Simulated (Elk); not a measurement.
An Elk run on Tc with settings drawn from a wide range, so not all are converged; totals and levels move with the basis, and no second program has checked them. These are results of DFT, revPBE, all-electron APW+lo, Dirac cores, scalar-relativistic bands in Elk 11.2.3 with local patches, not measurements. Elk's input is in atomic units.

Command: `OMP_NUM_THREADS=1 elk` The run took 49 s on 1 thread of Arm Neoverse N1, with other jobs on the host, peak memory 0.08 GiB.

```
tasks
  0
  110
  115
  10
  21

xctype
  21

rgkmax
  5.5

gmaxvr
  16

lmaxapw
  12

lmaxo
  8

lmaxi
  2

nrmtscf
  2.5

nempty
  8

epspot
  1e-06

epsengy
  0.0001

maxscl
  100

swidth
  0.001

stype
  3

lradstp
  4

mixtype
  3

hmaxvr
  6

tforce
  .true.

sppath
  './'

avec
  0.00000000000 3.61843867347 3.61843867347
  3.61843867347 0.00000000000 3.61843867347
  3.61843867347 3.61843867347 0.00000000000

atoms
  1
  'Tc.in'
  1
  0.000000000000 0.000000000000 0.000000000000   0.000 0.000 0.000

ngridk
  15 15 15

wplot
  120 100 1
  -0.55 0.3

plot1d
  8 30
  0.0000000000 0.0000000000 0.0000000000
  0.5000000000 0.0000000000 0.5000000000
  0.6250000000 0.2500000000 0.6250000000
  0.3750000000 0.3750000000 0.7500000000
  0.0000000000 0.0000000000 0.0000000000
  0.5000000000 0.5000000000 0.5000000000
  0.5000000000 0.2500000000 0.7500000000
  0.5000000000 0.0000000000 0.5000000000
```

Muffin-tin radii in the species files: Tc 2.13 bohr.

Structure from Materials Project entry mp-8638 (possibly hypothetical), not relaxed further. The listed cell was then made from it by scaling, straining or moving an atom.

Spin polarisation is left out, and whether a magnetic state lies lower isn't shown here.

Problem. What does the run give?

Solution. It converged; total energy -4286.7175 Ha, charge error 0.0000 e; sphere charges Tc 40.06 e; gap none; Tc core levels 1s 20853.5, 2s 2969.6, 2p1/2 2737.5, 2p3/2 2619.3, 3s 512.5, 3p1/2 423.4, 3p3/2 403.6, 3d3/2 246.1, 3d5/2 242.3 eV below the Fermi level; 16 SCF iterations.
